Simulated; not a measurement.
The system is MnSe.

```xyz
2
Lattice="0.0000 2.9100 2.9100 2.9100 0.0000 2.9100 2.9100 2.9100 0.0000" Properties=species:S:1:pos:R:3 pbc="T T T"
Se    4.3650    4.3650    4.3650
Mn    0.0000    0.0000    0.0000
```

Base run:

```yaml
Program: an electronic-structure code
Functional: r2SCAN
Potentials_or_basis: all-electron LAPW, scalar-relativistic
Cutoff: 285 eV (chosen from the basis error)
Basis_error_allowed: 0.001 eV/atom
k_mesh: 8 × 8 × 8
Occupations: fermi-dirac, width 0.05 eV
Spin: collinear spin, ferromagnetic start
Starting_moments: "[0.0, 4.0] μB"
```

Its results: pressure 3.3 GPa; net moment 5.00 μB per cell; site moments Se +0.10; Mn +4.53 μB.

The run is repeated on the same cell with these changes: functional from r2SCAN to LDA. What comes out?

Pressure -3.2 GPa; net moment 4.79 μB per cell; site moments Se +0.11; Mn +4.27 μB.

Caveats: a cell with one magnetic atom can't hold antiferromagnetic order, which such compounds often take.

Wall times with 2 atoms in the input: LDA band structure, 26 s; r2SCAN band structure, 43 s. They ran on 2 threads of Arm Neoverse V1. The times give a sense of scale, and aren't a controlled comparison. The hosts were shared with other jobs. The program was a development build.
